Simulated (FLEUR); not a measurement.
MnAu:

```
CELL_PARAMETERS angstrom
3.20776 0.00000 0.00000
0.00000 3.20776 0.00000
0.00000 0.00000 3.20776
ATOMIC_POSITIONS crystal
Au 0.00000 0.00000 0.00000
Mn 0.50000 0.50000 0.50000
```

The cell comes from a database or a generator and needn't be the stable form of this composition.

Base run:

| Item | Value |
| --- | --- |
| Program | FLEUR MaX-R8.1 (later development tree) |
| Functional | LDA |
| Potentials or basis | all-electron |
| Basis | FLAPW |
| Kmax | 4.1 1/bohr |
| k mesh | 6 × 6 × 6 |
| Occupations | fermi-dirac, width 0.05 eV |
| Spin | collinear spin, ferromagnetic start, spin-orbit coupling |
| Starting moments | [0.0, 4.001] μB |

Its results: net moment 3.92 μB per cell; site moments Au +0.07; Mn +3.76 μB.

Q: The run is repeated on the same cell with these changes: functional from LDA to r2SCAN. What comes out?

A: Net moment 4.40 μB per cell; site moments Au +0.09; Mn +4.26 μB.

Caveats: the meta-GGA is that of a development version, with a GGA for the radial functions and cores and without core tails (some runs).

Not every run made on this cell is shown here.

Wall time of the runs with 2 atoms in the input: r2SCAN band structure with spin-orbit coupling, 21 min on one thread of Arm Neoverse V2; LDA band structure with spin-orbit coupling, 26 min on one thread of Arm Neoverse V1. The times give a sense of scale, and aren't a controlled comparison. The hosts were shared with other jobs.
